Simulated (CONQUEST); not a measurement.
## NbRh under changes of volume

One of the cells (15.249 Å³/atom); the others are scaled copies at fixed shape and fractional positions:

```
Rh Nb
1.0
     2.81300    0.00000    0.00000
     0.00000    4.51000    0.00000
     0.00000    0.00000    4.80800
Rh Nb
2 2
Direct
  0.50000 0.75000 0.67200
  0.50000 0.25000 0.32800
  0.00000 0.75000 0.18200
  0.00000 0.25000 0.81800
```

| Item | Value |
| --- | --- |
| Program | CONQUEST 1.3 |
| Functional | PBE |
| Potentials or basis | PseudoDojo NC PBE, DZP, grid of 32 × 48 × 48 points |
| k mesh | 8 × 5 × 5 |
| Occupations | fermi-dirac, width 0.05 eV |
| Spin | no spin polarisation |

```csv
volume (Å³/atom),energy over the lowest point (meV/atom),pressure (GPa),largest force (eV/Å)
14.334,154.04,32.2,0.768
14.639,99.72,25.2,0.728
14.944,58.62,18.4,0.716
15.249,29.31,12.6,0.687
15.554,?,?,?
15.859,0.78,2.9,0.648
16.164,0.00,-1.5,0.640
```

**Question.** What does the run at 15.554 Å³/atom give?

**Answer.** Energy over the lowest point 10.51 meV/atom; pressure 7.5 GPa; largest force 0.671 eV/Å.

Worked out: A Birch-Murnaghan fit of order 3 (a polynomial in V^(-2/3)) to the other rows has its minimum at 16.05 Å³/atom with B0 = V·E''(V) = 220 GPa and B' = 4.6 at fixed shape and positions, which overstates the stiffness. It gives 10.31 meV/atom at 15.554 Å³/atom, against the run's 10.51, and -dE/dV = 7.4 GPa, against 7.5.

Energies are extrapolated to zero smearing.

Caveats: the basis of atomic orbitals isn't converged, which shifts pressures, moduli and gaps.

Run times: 7 timed runs behind this (PBE equation of state) took 2.8 to 3.5 min of wall time each (median 3 min), on one thread of AMD EPYC 7R13 (Zen 3). Launch command: `OMP_NUM_THREADS=1 Conquest`. The hosts were shared with other jobs, which can slow a run.
